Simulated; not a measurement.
# ZrO2: random displacements, part 2 of 2

Aim: for ZrO2, compute energies and forces of randomly disturbed cells.

DFT r2SCAN, scalar-relativistic, plane waves, PAW.

### Step 8. rms move = 0.225 Å

The COD entry's cell or inner coordinates are ideal or old and differ from later refinements, so a difference from it is no clean test against experiment.

input.yaml

```yaml
crystal:
  lattice:
    - [5.07, 0.0, 0.0]
    - [0.0, -5.07, 0.0]
    - [0.0, 0.0, -5.07]
  atoms:
    - { symbol: Zr, position: [-0.005130878, 0.5195868626, 0.5360188064] }
    - { symbol: Zr, position: [0.546380476, 0.0012363094, 0.4705844948] }
    - { symbol: Zr, position: [0.4580451573, 0.5250239155, 0.032917236] }
    - { symbol: Zr, position: [0.0040198515, -0.0360588676, 0.0080353916] }
    - { symbol: O, position: [0.2693057786, 0.262783952, 0.2517877844] }
    - { symbol: O, position: [0.7490591302, 0.7282258534, 0.2637314726] }
    - { symbol: O, position: [0.7863874647, 0.2518440808, 0.7295546904] }
    - { symbol: O, position: [0.2336666138, 0.7900028985, 0.7295994384] }
    - { symbol: O, position: [0.7571781573, 0.7788124574, 0.7479998445] }
    - { symbol: O, position: [0.1797154183, 0.209137317, 0.7534654432] }
    - { symbol: O, position: [0.2668544116, 0.7265166645, 0.2340529035] }
    - { symbol: O, position: [0.7545184188, 0.2428885565, 0.2422524941] }
basis:
  ecutwfc: 500
kpoints:
  mp_grid: { grid: [6, 6, 6] }
hamiltonian:
  xc: r2scan
scf:
  occupations: { method: gaussian, width: 0.05 }
output:
  forces: true
  stress: true
  eigenvalues: true
```

Launch:

```bash
$ dft run input.yaml --threads 2 --pin off --max-ram 5120MiB --backend cpu --events-out ev --progress --plain --runs-dir out
```

Standard output, cut to the lines that bear on the results:

```text
[...]
SCF converged after 9 iterations
Free energy (F): -21346.981791 eV
[...]
E sigma→0 (E₀):  -21346.981791 eV
Fermi energy:    14.717484 eV
[...]
--- Forces (eV/Å), atoms counted from 1 ---
  atom   1  Zr     0.41829771     3.43119346     0.40782366
  atom   2  Zr    -1.69623020    -3.20408524    -2.55792108
  atom   3  Zr     5.40006717     6.73435622     6.12770153
  atom   4  Zr    -0.58477479    -4.54118675     0.64800939
  atom   5  O     -0.83164628     1.72144983    -0.98324646
  atom   6  O      0.47242096    -0.14760570     0.87844794
  atom   7  O     -6.03117562    -0.55948517    -0.15156855
  atom   8  O      2.14627845     4.36557931    -0.28556862
[...]
--- Stress (GPa, compression-positive) ---
       27.909818       7.754998       8.100719
        7.755004      20.420206       4.597726
        8.100718       4.597723      18.045677
  P = ⅓ Tr σ = 22.1252 GPa (221.252 kbar)
--- Band table (eV; the first three rows and the last of 112) ---
[...]
```

It took 2.5 min on 2 threads of Oxide Virtual Turin-like (Zen 5), shared host; peak memory 1.2 GiB.

### Step 9. At rms move = 0.109 Å

input.yaml

```yaml
crystal:
  lattice:
    - [5.085139402, 0.0082935931, 0.0306210396]
    - [-0.0082935931, -5.0024515351, -0.0137467363]
    - [-0.0306210396, -0.0137467363, -5.0737065045]
  atoms:
    - { symbol: Zr, position: [0.0070625422, 0.4864856434, 0.5093066781] }
    - { symbol: Zr, position: [0.4940527928, -0.0017672417, 0.5111943844] }
    - { symbol: Zr, position: [0.4953545718, 0.512847644, 0.0040640713] }
    - { symbol: Zr, position: [-0.004760237, -0.015227674, 0.0014436253] }
    - { symbol: O, position: [0.2474013997, 0.2767819746, 0.2365348018] }
    - { symbol: O, position: [0.7742999958, 0.7672925618, 0.2554895458] }
    - { symbol: O, position: [0.7478308585, 0.2416623563, 0.7403227105] }
    - { symbol: O, position: [0.2633708051, 0.7426435183, 0.7448056477] }
    - { symbol: O, position: [0.7552100484, 0.7697318192, 0.7475048937] }
    - { symbol: O, position: [0.25872193, 0.249168193, 0.753025536] }
    - { symbol: O, position: [0.2276738341, 0.7268487281, 0.2329471026] }
    - { symbol: O, position: [0.7337814586, 0.2435324771, 0.2633610028] }
basis:
  ecutwfc: 500
kpoints:
  mp_grid: { grid: [6, 6, 6] }
hamiltonian:
  xc: r2scan
scf:
  occupations: { method: gaussian, width: 0.05 }
output:
  forces: true
  stress: true
  eigenvalues: true
```

Launch:

```bash
$ dft run input.yaml --threads 2 --pin off --max-ram 5120MiB --backend cpu --events-out ev --progress --plain --runs-dir out
```

Standard output, cut to the lines that bear on the results:

```text
[...]
SCF converged after 8 iterations
Free energy (F): -21350.974741 eV
[...]
E sigma→0 (E₀):  -21350.974741 eV
Fermi energy:    14.306042 eV
[...]
--- Forces (eV/Å), atoms counted from 1 ---
  atom   1  Zr    -0.93520660     0.27426805     0.97995602
  atom   2  Zr     0.91065873    -1.05703549     1.13389752
  atom   3  Zr     1.06238840     1.22908391    -0.46592710
  atom   4  Zr    -0.00067476    -1.69711423    -0.29097201
  atom   5  O     -0.61262772     2.62300241    -1.07045390
  atom   6  O     -2.46775797     1.52494327    -0.15399901
  atom   7  O      0.37845971    -1.38850230    -1.09489140
  atom   8  O     -0.89019839    -0.36308093     0.24659859
[...]
--- Stress (GPa, compression-positive) ---
        6.234609      -0.160052       0.905522
       -0.160052      15.450272      -3.354712
        0.905522      -3.354712       6.968215
  P = ⅓ Tr σ = 9.5510 GPa (95.510 kbar)
--- Band table (eV; the first three rows and the last of 112) ---
[...]
```

Run time: 2.5 min. Hardware: 2 threads of Oxide Virtual Turin-like (Zen 5), shared host; peak memory 1.1 GiB.

### Step 10. Point rms move = 0.521 Å

input.yaml

```yaml
crystal:
  lattice:
    - [5.0458774727, -0.0038007505, 0.031729441]
    - [0.0038007505, -5.0158753413, -0.0408170624]
    - [-0.031729441, -0.0408170624, -5.0635398348]
  atoms:
    - { symbol: Zr, position: [-0.0033371277, 0.3693916211, 0.4949676234] }
    - { symbol: Zr, position: [0.5203380206, 0.0456868453, 0.6149859949] }
    - { symbol: Zr, position: [0.5220040085, 0.4105479318, 0.0442593143] }
    - { symbol: Zr, position: [0.0650782818, 0.047252579, -0.0569505582] }
    - { symbol: O, position: [0.1306559275, 0.2708584318, 0.2175552493] }
    - { symbol: O, position: [0.8132101025, 0.7506582617, 0.1372310398] }
    - { symbol: O, position: [0.7041109384, 0.2335113976, 0.8345117203] }
    - { symbol: O, position: [0.1878158253, 0.7297598777, 0.7022953503] }
    - { symbol: O, position: [0.7355002118, 0.7682823586, 0.7931368393] }
    - { symbol: O, position: [0.2334952314, 0.3410416407, 0.7080440951] }
    - { symbol: O, position: [0.2370257466, 0.7829241035, 0.267933789] }
    - { symbol: O, position: [0.8541028333, 0.2500849514, 0.2420295424] }
basis:
  ecutwfc: 500
kpoints:
  mp_grid: { grid: [6, 6, 6] }
hamiltonian:
  xc: r2scan
scf:
  occupations: { method: gaussian, width: 0.05 }
output:
  forces: true
  stress: true
  eigenvalues: true
```

Launch:

```bash
$ dft run input.yaml --threads 2 --pin off --max-ram 5120MiB --backend cpu --events-out ev --progress --plain --runs-dir out
```

Standard output, cut to the lines that bear on the results:

```text
[...]
SCF converged after 13 iterations
Free energy (F): -21313.675060 eV
[...]
E sigma→0 (E₀):  -21313.673129 eV
Entropy (-TS):   -0.003861 eV (-0.322 meV/atom)
Fermi energy:    14.431859 eV
[...]
--- Forces (eV/Å), atoms counted from 1 ---
  atom   1  Zr   -13.39444084   -23.93463979   -15.07701876
  atom   2  Zr    -6.99785986    11.70504027     9.43097843
  atom   3  Zr    -6.65581876   -13.56613393    -8.45867279
  atom   4  Zr    -1.75694740    14.18435678     0.36863508
  atom   5  O     24.42850027    -0.74715976     9.76919764
  atom   6  O     -1.17061703     1.66022511    -2.83598981
  atom   7  O     10.60497547    -0.45221205     3.96773579
  atom   8  O      1.58761683    -5.71096586    -1.89860864
[...]
--- Stress (GPa, compression-positive) ---
      108.363979       4.196255     -21.581240
        4.196255      43.057282      38.555252
      -21.581240      38.555254     128.080521
  P = ⅓ Tr σ = 93.1673 GPa (931.673 kbar)
--- Band table (eV; the first three rows and the last of 112) ---
[...]
```

Wall time 2.9 min (2 threads of Oxide Virtual Turin-like (Zen 5), shared host); peak memory 1.2 GiB.

### Step 11. Point rms move = 0.616 Å

input.yaml

```yaml
crystal:
  lattice:
    - [5.07, 0.0, 0.0]
    - [0.0, -5.07, 0.0]
    - [0.0, 0.0, -5.07]
  atoms:
    - { symbol: Zr, position: [-0.0131411236, 0.6346239077, 0.5085334485] }
    - { symbol: Zr, position: [0.5762344259, 0.0023364963, 0.5260523475] }
    - { symbol: Zr, position: [0.4378779701, 0.5147464991, -0.0539307213] }
    - { symbol: Zr, position: [-0.0524673194, -0.1328020951, 0.091790475] }
    - { symbol: O, position: [0.1835287226, 0.2507661861, 0.2016477621] }
    - { symbol: O, position: [0.7357091206, 0.7952934524, 0.3580740115] }
    - { symbol: O, position: [0.8553731144, 0.1859643872, 0.7153615951] }
    - { symbol: O, position: [0.1786100158, 0.8025687925, 0.8148765782] }
    - { symbol: O, position: [0.6314347919, 0.755246492, 0.6573501657] }
    - { symbol: O, position: [0.3121775198, 0.3076395948, 0.7615229197] }
    - { symbol: O, position: [0.3545205573, 0.7219673421, 0.2867824591] }
    - { symbol: O, position: [0.8001422047, 0.1616489449, 0.1319389589] }
basis:
  ecutwfc: 500
kpoints:
  mp_grid: { grid: [6, 6, 6] }
hamiltonian:
  xc: r2scan
scf:
  occupations: { method: gaussian, width: 0.05 }
output:
  forces: true
  stress: true
  eigenvalues: true
```

Launch:

```bash
$ dft run input.yaml --threads 2 --pin off --max-ram 5120MiB --backend cpu --events-out ev --progress --plain --runs-dir out
```

Standard output, cut to the lines that bear on the results:

```text
[...]
SCF converged after 11 iterations
Free energy (F): -21314.387399 eV
[...]
E sigma→0 (E₀):  -21314.387399 eV
Entropy (-TS):   -0.000000 eV (-0.000 meV/atom)
Fermi energy:    13.553609 eV
[...]
--- Forces (eV/Å), atoms counted from 1 ---
  atom   1  Zr    12.21104605    14.49815041    -8.17313390
  atom   2  Zr   -21.88760947   -46.58660197     5.05509072
  atom   3  Zr     7.68029699    -5.26020858   -10.73403328
  atom   4  Zr     7.85504360    -7.36163375    10.19745433
  atom   5  O      2.86466001    -0.89386341    -1.83661601
  atom   6  O      6.11716262    12.64303281    20.55500086
  atom   7  O      0.28968069    -2.67833690     2.53400823
  atom   8  O      2.46708323     1.70212752     5.01648981
[...]
--- Stress (GPa, compression-positive) ---
       82.335431      24.751106      14.050782
       24.751107      99.201288      -8.054179
       14.050781      -8.054187     132.042987
  P = ⅓ Tr σ = 104.5266 GPa (1045.266 kbar)
--- Band table (eV; the first three rows and the last of 112) ---
[...]
```

Wall time 1.9 min (2 threads of Oxide Virtual Turin-like (Zen 5), shared host); peak memory 1.2 GiB.

### Step 12. All points together

The scan, with free energies counted from the undisturbed cell:

```csv
rms move (Å),ΔE (meV/atom),largest force (eV/Å),shortest distance (Å),pressure (GPa),gap on the mesh (eV)
0.000,0.0,0.00,2.19,3.0,3.92
0.108,153.0,5.38,1.93,15.3,3.09
0.109,104.1,3.27,2.03,9.6,3.68
0.153,565.1,5.29,2.00,-20.1,1.13
0.225,436.8,10.59,1.74,22.1,2.34
0.302,1194.4,24.67,1.62,26.0,0.50
0.309,1016.4,25.60,1.55,39.5,1.93
0.521,3212.4,31.30,1.41,93.2,0.00
0.616,3153.0,51.72,1.45,104.5,0.31
```

Where the gap reads zero, the mesh chosen for the insulator is on the coarse side.

### Step 13. Outcome

What follows sums up all 2 parts.

| quantity | value |
| --- | --- |
| costliest cell | 3212.4 meV/atom at an rms move of 0.521 Å |

What this shows: The cost runs from 104.1 to 3212.4 meV/atom. Energy over the square of the rms move lies between 8.3 and 24.3 eV/Å² per atom; a harmonic solid under isotropic random moves would keep it roughly constant, while strain and close contacts change it. The gap on the mesh, 3.92 eV at the start, reads zero at rms move = 0.521. Where forces pass 15 eV/Å atoms stand far too close, the PAW spheres overlap strongly and those numbers are rough.
